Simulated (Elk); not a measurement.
## Core levels of CrSe$_{2}$

```xyz
3
Lattice="3.5281 0.0000 0.0000 -1.7640 3.0554 0.0000 0.0000 0.0000 5.7730" Properties=species:S:1:pos:R:3 pbc="T T T"
Cr    0.0000    0.0000    0.0000
Se    1.7640    1.0185    4.3462
Se    0.0000    2.0369    1.4268
```

Atoms are numbered in the order listed.

Structure from Materials Project entry mp-1009581 (possibly hypothetical), not relaxed further.

Runs of this kind can end on a higher state of the open shell or of the magnetic order, so this needn't be the ground state of the method.

These are results of DFT, PBE, all-electron APW+lo, Dirac cores, scalar-relativistic bands (Elk 11.2.3 with local patches), not measurements.

Numerical set-up: a Γ-centred 9×9×5 k mesh, Fermi–Dirac smearing of 0.0816 eV, R·Kmax = 8 on the mean sphere radius, lmax = 10, spin-polarised from start moments Cr1 up, ending with a cell moment of 2.20 μB; no run of a second program bears this one out, and levels, gaps and moments can depend on Elk's basis and start.

Levels are Kohn–Sham eigenvalues in eV below the Fermi level. Cores are solved by the Dirac equation on point nuclei, without Breit or QED terms; the bands are scalar-relativistic. These are initial-state values: measured binding energies are usually larger (except deep s levels of the heaviest atoms), while splittings and shifts carry over better.

Cr1 (sphere radius 2.16 bohr, 22.15 e inside): 1s 5877.2, 2s 664.90, 2p1/2 564.18, 2p3/2 555.54
Se2 (sphere radius 2.16 bohr, 31.76 e inside): 1s 12495.2, 2s 1600.68, 2p1/2 1435.34, 2p3/2 1393.58, 3s 207.63, 3p1/2 151.09, 3p3/2 145.22

What are the spin–orbit splittings of the core shells of Cr1?

2p 8.6 eV.

The Elk run behind this (3 atoms in its input) took 7.4 min of wall time on one thread (processor not recorded). The command was `OMP_NUM_THREADS=1 elk`.
